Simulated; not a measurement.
FeGe2:

```
CELL_PARAMETERS angstrom
-2.95956 2.95956 2.45140
2.95956 -2.95956 2.45140
2.95956 2.95956 -2.45140
ATOMIC_POSITIONS crystal
Ge 0.84511 0.34511 0.19021
Ge 0.65489 0.84511 0.50000
Ge 0.34511 0.15489 0.50000
Ge 0.15489 0.65489 0.80979
Fe 0.25000 0.25000 0.00000
Fe 0.75000 0.75000 0.00000
```

The cell is a database's computed one.

Base run:

* Program: an electronic-structure code
* Functional: r2SCAN
* Potentials or basis: all-electron LAPW, scalar-relativistic
* Cutoff: 293 eV (chosen from the basis error)
* Basis error allowed: 0.002 eV/atom
* k mesh: 7 × 7 × 7
* Occupations: fermi-dirac, width 0.05 eV
* Spin: collinear spin, ferromagnetic start
* Starting moments: [0.0, 0.0, 0.0, 0.0, 3.0, 3.0] μB

Its results: pressure 0.6 GPa; net moment 3.40 μB per cell; site moments Ge -0.09; Fe +2.02 μB; largest force 0.039 eV/Å.

Problem. The run is repeated on the same cell with these changes: functional from r2SCAN to LDA. What comes out?

Solution. Pressure -9.5 GPa; net moment 2.24 μB per cell; site moments Ge -0.04; Fe +1.23 μB; largest force 0.222 eV/Å.

Wall-clock times with 6 atoms in the input: LDA band structure, 98 s; r2SCAN band structure, 2.4 min. They ran on 4 threads of Intel Xeon at 2.5 GHz (Skylake/Cascade Lake). Each time covers all that its run computed. The hosts were shared with other jobs. The program was a development build.
